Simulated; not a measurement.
**MnAu under changes of volume**

One of the cells (16.503 Å³/atom); the others are scaled copies at fixed shape and fractional positions:

```xyz
2
Lattice="3.2078 0.0000 0.0000 0.0000 3.2078 0.0000 0.0000 0.0000 3.2078" Properties=species:S:1:pos:R:3 pbc="T T T"
Au    0.0000    0.0000    0.0000
Mn    1.6039    1.6039    1.6039
```

The cell comes from a database or a generator and needn't be the stable form of this composition.

| Property | Result |
| --- | --- |
| Program | unnamed code |
| Functional | PBE0 |
| Potentials or basis | built-in PAW |
| Cutoff | 420 eV (not typed: the program's choice for these potentials) |
| k mesh | 4 × 4 × 4 |
| Occupations | fermi-dirac, width 0.05 eV |
| Spin | collinear spin, ferromagnetic start |
| Starting moments | [0.0, 4.0] μB |

```csv
volume (Å³/atom),energy over the lowest point (meV/atom),pressure (GPa)
15.513,59.58,14.1
15.843,34.55,10.3
16.173,16.79,6.9
16.503,?,?
16.834,0.23,1.3
17.164,0.00,-1.1
17.494,4.36,-3.1
```

Problem. What does the run at 16.503 Å³/atom give?

Solution. Energy over the lowest point 5.59 meV/atom; pressure 3.9 GPa.

Worked out: A Birch-Murnaghan fit of order 3 (a polynomial in V^(-2/3)) to the other rows has its minimum at 17.01 Å³/atom with B0 = V·E''(V) = 121 GPa and B' = 5.1. It gives 5.62 meV/atom at 16.503 Å³/atom, against the run's 5.59, and -dE/dV = 4.0 GPa, against 3.9.

Energies are extrapolated to zero smearing.

Caveats: all runs use coarse meshes; the magnetic or orbital state may not be the lowest; the PAW data sets come from PBE, with cores solved anew for the run's functional, which leaves a small shift of forces and pressure; the thresholds are loose for stress.

Time and hardware: 7 timed runs behind this (PBE0 single point; inputs of 2 atoms) took 27 to 35 s of wall time each (median 32 s), on 2 threads of AMD EPYC (Zen 3). Launch command: `dft run input.yaml --threads 2 --pin off --max-ram 5632MiB --backend cpu --events-out ev --progress --plain --runs-dir out`. The hosts were shared with other jobs. The program was a development build.
